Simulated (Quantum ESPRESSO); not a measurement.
## DyClO under changes of volume

One of the cells (17.134 Å³/atom); the others are scaled copies at fixed shape and fractional positions:

```
Dy Cl O
1.0
     3.91019    0.00000    0.00000
     0.00000    3.91019    0.00000
     0.00000    0.00000    6.72364
Dy Cl O
2 2 2
Direct
  0.50000 0.00000 0.83313
  0.00000 0.50000 0.16687
  0.50000 0.00000 0.37223
  0.00000 0.50000 0.62777
  0.50000 0.50000 0.00000
  0.00000 0.00000 0.00000
```

The cell is a database's computed one.

| Property | Result |
| --- | --- |
| Program | Quantum ESPRESSO 7.5 |
| Functional | PBEsol |
| Potentials or basis | SSSP 1.3 efficiency PBE |
| Cutoff | 748 eV |
| Density cutoff | 5987 eV |
| k mesh | 7 × 7 × 4 |
| Occupations | fermi-dirac, width 0.05 eV |
| Spin | collinear spin, ferromagnetic start |
| Starting moments | [5.0, 5.0, 0.0, 0.0, 0.0, 0.0] μB |

```csv
volume (Å³/atom),energy over the lowest point (meV/atom),pressure (GPa),largest force (eV/Å)
16.106,?,?,?
16.448,0.00,0.9,0.547
16.791,0.44,-1.4,0.285
17.134,5.58,-3.5,0.145
17.476,14.90,-5.3,0.181
17.819,27.97,-7.0,0.388
18.162,44.39,-8.4,0.580
```

Task: What does the run at 16.106 Å³/atom give?

Result: Energy over the lowest point 4.81 meV/atom; pressure 3.5 GPa; largest force 0.831 eV/Å.

Worked out: A Birch-Murnaghan fit of order 3 (a polynomial in V^(-2/3)) to the other rows has its minimum at 16.59 Å³/atom with B0 = V·E''(V) = 114 GPa and B' = 4.6 at fixed shape and positions, which overstates the stiffness. It gives 4.82 meV/atom at 16.106 Å³/atom, against the run's 4.81, and -dE/dV = 3.6 GPa, against 3.5.

Energies are extrapolated to zero smearing.

Caveats: the potentials were made for another functional, which shifts forces and pressure; the magnetic or orbital state may not be the lowest; without U or exact exchange the f levels are misplaced, which can close gaps and shift moments and volumes.

Time and hardware: 7 timed runs behind this (PBEsol single point; inputs of 6 atoms) took 10 to 12 min of wall time each (median 11 min), on 2 MPI ranks of AMD EPYC (Zen 3). Launch command: `OMP_NUM_THREADS=1 mpirun -n 2 pw.x -nk 2 -in pw.in > pw.out`. The hosts were shared, so the times are rough.
